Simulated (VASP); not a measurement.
## Nb2SnC under changes of volume

One of the cells (16.388 Å³/atom); the others are scaled copies at fixed shape and fractional positions:

```xyz
8
Lattice="3.3050 0.0000 0.0000 -1.6525 2.8622 0.0000 0.0000 0.0000 13.8598" Properties=species:S:1:pos:R:3 pbc="T T T"
Sn    1.6525    0.9541    3.4649
Sn    0.0000    1.9081   10.3948
Nb    1.6525    0.9541   12.7051
Nb    1.6525    0.9541    8.0846
Nb    0.0000    1.9081    5.7752
Nb    0.0000    1.9081    1.1547
C     0.0000    0.0000    6.9299
C     0.0000    0.0000    0.0000
```

The cell comes from a database or a generator and needn't be the stable form of this composition.

| Property | Result |
| --- | --- |
| Program | VASP 6.6.1 |
| Functional | PBEsol |
| Potentials or basis | VASP PAW PBE potentials, release 64 (Sn_d, Nb_sv, C) |
| Cutoff | 520 eV |
| k mesh | 9 × 9 × 2 |
| Occupations | fermi-dirac, width 0.05 eV |
| Spin | no spin polarisation |

```tsv
volume (Å³/atom)	energy over the lowest point (meV/atom)	pressure (GPa)	largest force (eV/Å)
15.103	7.17	5.8	0.109
15.424	0.00	1.2	0.131
15.745	1.68	-3.0	0.354
16.388	28.03	-10.1	0.751
16.709	51.11	-13.1	0.929
17.031	?	?	?
```

**Question.** What does the run at 17.031 Å³/atom give?

**Answer.** Energy over the lowest point 79.87 meV/atom; pressure -15.7 GPa; largest force 1.094 eV/Å.

Worked out: A Birch-Murnaghan fit of order 3 (a polynomial in V^(-2/3)) to the other rows has its minimum at 15.52 Å³/atom with B0 = V·E''(V) = 206 GPa and B' = 4.3 at fixed shape and positions, which overstates the stiffness. It gives 79.99 meV/atom at 17.031 Å³/atom, against the run's 79.87, and -dE/dV = -15.7 GPa, against -15.7.

Energies are extrapolated to zero smearing.

Caveats: the PAW data sets were made with another functional, which shifts forces and pressure a little.

Timing: 6 timed runs behind this (PBEsol equation of state; inputs of 8 atoms) took 53 to 79 s of wall time each (median 66 s), on 2 MPI ranks of Intel Xeon Platinum 8559C (Emerald Rapids). Launch command: `mpirun -np 2 vasp_std > vasp.out`. The hosts were shared with other jobs, which can slow a run.
